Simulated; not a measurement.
Runs of the program on Co. The typed cell holds 1 atom: a = 2.425 Å, b = 2.437 Å, c = 2.401 Å, α = 107.69°, β = 110.08°, γ = 109.82°. This isn't the form of Co at room conditions, which is hcp.

| spin | fixed moment (μB) | pressure (GPa) | moment (μB) |
| --- | --- | --- | --- |
| collinear, ferromagnetic start | 2.0 | 5.8 | 2.00 |
| collinear, program default start | 0.0 | -9.6 | 0.00 |
| collinear, ferromagnetic start | 0.5 | (a) | 0.50 |
| collinear, ferromagnetic start | 1.0 | -6.3 | 1.00 |
| collinear, ferromagnetic start | 4.0 | 102.2 | 4.00 |

Alike in all rows: task single point; level PBE; potentials or basis built-in PAW; cell sheared at random, sigma 0.01, atoms nudged by 0.01 Å; k mesh 11 × 11 × 11; cutoff (eV) 420; smearing fermi-dirac 0.05 eV.

Fill in the values left out.

(a) -8.7.

Caveats: the total moment is fixed, so each spin has its own Fermi level; the thresholds are loose for stress; the pressure on the cell as given is tens of GPa (some runs).

Time and hardware: 5 timed runs behind this (PBE single point) needed 4.8 to 11 s of wall time each (median 6.9 s), on 2 threads of Arm Neoverse V2. The hosts were shared, and the program was a development build.
